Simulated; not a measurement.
**BW: the effect of functional**

BW:

```
CELL_PARAMETERS angstrom
1.60171 -4.29693 0.00000
1.60171 4.29693 0.00000
0.00000 0.00000 3.13586
ATOMIC_POSITIONS crystal
W 0.14461 0.85539 0.25000
W 0.85539 0.14461 0.75000
B 0.43898 0.56102 0.25000
B 0.56102 0.43898 0.75000
```

The cell comes from a database or a generator and needn't be the stable form of this composition.

The cell isn't the ideal one: volume scaled by 1.04.

Alike in all runs:

| Item | Value |
| --- | --- |
| Program | unnamed code |
| Task | single point |
| Potentials or basis | all-electron LAPW, scalar-relativistic |
| Basis error allowed | 0.002 eV/atom |
| k mesh | 9 × 9 × 9 |
| Occupations | fermi-dirac, width 0.05 eV |
| Spin | no spin polarisation |

**Question.** One run gave: pressure -16.3 GPa; largest force 0.10 eV/Å. Which functional did it use?
A. LDA
B. r2SCAN
C. PBEsol

**Answer.** C.

```tsv
functional	cutoff	pressure (GPa)	largest force (eV/Å)
LDA	245 eV (chosen from the basis error)	-22.0	0.13
PBEsol	244 eV (chosen from the basis error)	-16.3	0.10
r2SCAN	243 eV (chosen from the basis error)	-14.0	0.11
```

Wall time of the runs with 4 atoms in the input: r2SCAN single point, 54 s; LDA single point, 57 s; PBEsol single point, 58 s. They ran on 2 threads of AMD EPYC 7R43 (Zen 3). This isn't a like-for-like benchmark. The hosts were shared, so the times are rough. The program was a development build.
